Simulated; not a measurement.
# HfO₂: Li interstitial

All numbers below come from DFT PBE, scalar-relativistic, plane waves, PAW. Settings: 420 eV cutoff, 2×2×2 k-mesh, shifted by half a step, Gaussian smearing of 0.01 eV, collinear spin.

Host crystal, relaxed:

```
Hf O
1.0
     5.16089    0.00000   -0.00537
     0.00000    5.21222    0.00000
    -0.89312    0.00000    5.27674
Hf O
4 8
Direct
  0.27573 0.45707 0.70837
  0.72427 0.95707 0.79163
  0.72427 0.54293 0.29163
  0.27573 0.04293 0.20837
  0.44918 0.74278 0.97666
  0.55082 0.24278 0.52334
  0.55082 0.25722 0.02334
  0.44918 0.75722 0.47666
  0.06713 0.32867 0.34840
  0.93287 0.82867 0.15160
  0.93287 0.67133 0.65160
  0.06713 0.17133 0.84840
```

Supercell of 24 atoms, rows in host cell vectors: 1 0 1; -1 1 0; -1 -1 0. Atoms relax at the host's cell from a start displaced at random by 0.06 Å near the defect, so other minima may exist. The cell is small, so energies carry finite-size errors of tenths of an eV. The host's Kohn–Sham gap is 4.04 eV. Atoms are taken from and returned to the elements' standard states.

Spin-orbit coupling is left out, which matters for the bands and energies of heavy elements.

Defect: Li interstitial at (0.167, 0.000, 0.542) of the host cell.

Question: What is the formation energy of the neutral defect?

Answer: 1.41 eV.

Question: Does the neutral defect carry a moment, and how do its surroundings relax?

Answer: It changes the cell's moment by 0.50 μB (a fraction, from partly filled bands). The nearest neighbours before are 1 Hf at 1.97 Å, 1 O at 2.00 Å, 1 O at 2.01 Å, 1 O at 2.02 Å, 1 O at 2.23 Å; after relaxation the atoms near the site are 1 O at 1.82 Å, 1 O at 1.89 Å, 1 O at 2.05 Å, 1 O at 2.09 Å, 1 O at 2.22 Å; the largest move is 0.54 Å.

Run times: 5 of the runs behind this took 3.3 s to 5.6 min of wall time each (median 16 s), on 1 to 4 threads of Intel Xeon Platinum 8259CL (Skylake/Cascade Lake) or Intel Xeon at 2.5 GHz (Skylake/Cascade Lake), where recorded. For example: PBE single point (24 atoms), 7.7 s on 4 threads; PBE relaxation (25 atoms), 5.6 min on 4 threads. The times give a sense of scale, and aren't a controlled comparison. Some machines were shared, and the program was a development build.
